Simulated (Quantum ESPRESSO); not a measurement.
Crystal: KNbO3.

```
CELL_PARAMETERS angstrom
4.02918 0.00000 0.00000
0.00000 4.02918 0.00000
0.00000 0.00000 4.02918
ATOMIC_POSITIONS crystal
Nb 0.50000 0.50000 0.50000
K 0.00000 0.00000 0.00000
O 0.50000 0.50000 0.00000
O 0.50000 0.00000 0.50000
O 0.00000 0.50000 0.50000
```

Measurements of this composition are mostly on another form, of space group No. 38.

- Program: Quantum ESPRESSO 7.5
- Task: phonons
- Functional: vdW-DF-cx
- Potentials or basis: PseudoDojo 0.4.1 SR PBE standard
- Cutoff: 1143 eV
- Density cutoff: 4572 eV
- k mesh: 6 × 6 × 6, shifted
- Occupations: fermi-dirac, width 0.05 eV
- Spin: no spin polarisation
- Mixing beta: 0.5
- Most SCF iterations: 120
- SCF threshold: 1e-09 Ry

The first run showed a gap, so the response started from a second, tighter run with fixed occupations.

Which infrared line is the strongest?

The T1u mode at 463 cm⁻¹, with 40.1 (D/Å)²/amu summed over its components.

Optical modes at Γ, degenerate ones joined, polar ones without the macroscopic field:
| cm⁻¹ | components | symmetry | active in | IR intensity, summed ((D/Å)²/amu) |
| --- | --- | --- | --- | --- |
| 233i | 3 | T1u | IR | 282.26 |
| 180 | 3 | T1u | IR | 5.37 |
| 258 | 3 | T2u | silent | 0.00 |
| 463 | 3 | T1u | IR | 40.12 |

Zone-centre frequencies without and with the macroscopic field along z (cm⁻¹):
```csv
,optical modes in rising order
without,233i 233i 233i 180 180 180 258 258 258 463 463 463
with the field,233i 233i 174 180 180 258 258 258 402 463 463 744
```

Born effective charge tensors (e):
atom 1, Nb
```
9.63 0.00 0.00
0.00 9.63 0.00
0.00 0.00 9.63
```
atom 2, K
```
1.13 0.00 0.00
0.00 1.13 0.00
0.00 0.00 1.13
```
atom 3, O
```
-1.71  0.00  0.00
 0.00 -1.71  0.00
 0.00  0.00 -7.30
```
atom 4, O
```
-1.71  0.00  0.00
 0.00 -7.30  0.00
 0.00  0.00 -1.71
```
atom 5, O
```
-7.30  0.00  0.00
 0.00 -1.71  0.00
 0.00  0.00 -1.71
```

Electronic dielectric tensor:
```
6.44 0.00 0.00
0.00 6.44 0.00
0.00 0.00 6.44
```

Caveat: some modes are imaginary; the cell is more than 3 GPa from zero pressure, which shifts response properties.

The vdW-DF-cx phonon run behind this took 21 min of wall time on one thread of Arm Neoverse V2. The host was shared with other jobs, which can slow a run.
